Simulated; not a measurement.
Crystal: Ti3InC.

```
In Ti C
1.0
     4.23556    0.00000    0.00000
     0.00000    4.23556    0.00000
     0.00000    0.00000    4.23556
In Ti C
1 3 1
Direct
  0.00000 0.00000 0.00000
  0.00000 0.50000 0.50000
  0.50000 0.00000 0.50000
  0.50000 0.50000 0.00000
  0.50000 0.50000 0.50000
```

The cell comes from a database or a generator and needn't be the stable form of this composition.

| Item | Value |
| --- | --- |
| Program | unnamed code |
| Task | relaxation of cell and atoms |
| Functional | RPBE |
| Potentials or basis | built-in PAW |
| Cutoff | 420 eV (not typed: the program's choice for these potentials) |
| k mesh | 6 × 6 × 6 |
| Occupations | fermi-dirac, width 0.05 eV |
| Spin | no spin polarisation |

At the start: volume 15.20 Å³/atom.

Q: Where does the relaxation end?

A: It ends after 5 steps and the volume is 15.67 Å³/atom (+3.1 %); space group Pm-3m (No. 221, to 0.05 Å).

The path:
| step | energy change (eV) | largest force (eV/Å) | volume (Å³) |
| --- | --- | --- | --- |
| 1 | 0.0000 | 0.0000 | 75.99 |
| 2 | -0.0284 | 0.0000 | 78.94 |
| 3 | -0.0307 | 0.0000 | 78.36 |
| 4 | -0.0307 | 0.0000 | 78.34 |
| 5 | -0.0321 | 0.0000 | 78.34 |

Final structure:
```xyz
5
Lattice="4.2788 0.0000 0.0000 0.0000 4.2788 0.0000 0.0000 0.0000 4.2788" Properties=species:S:1:pos:R:3 pbc="T T T"
In    0.0000    0.0000    0.0000
Ti    0.0000    2.1394    2.1394
Ti    2.1394    0.0000    2.1394
Ti    2.1394    2.1394    0.0000
C     2.1394    2.1394    2.1394
```

Caveat: the plane-wave basis is chosen anew once the cell has moved, so the energies of steps on either side of that aren't comparable; the PAW data sets come from PBE, with cores solved anew for the run's functional, which leaves a small shift of forces and pressure.

Cost: the RPBE cell relaxation behind this (5 atoms in its input) took 11 s (wall time) on 2 threads of Arm Neoverse V1, with a peak memory of 0.39 GiB. Launch command: `dft run input.yaml --threads 2 --pin off --max-ram 5632MiB --backend cpu --events-out ev --progress --plain --runs-dir out`. The host was shared, so the time is rough. The program was a development build.
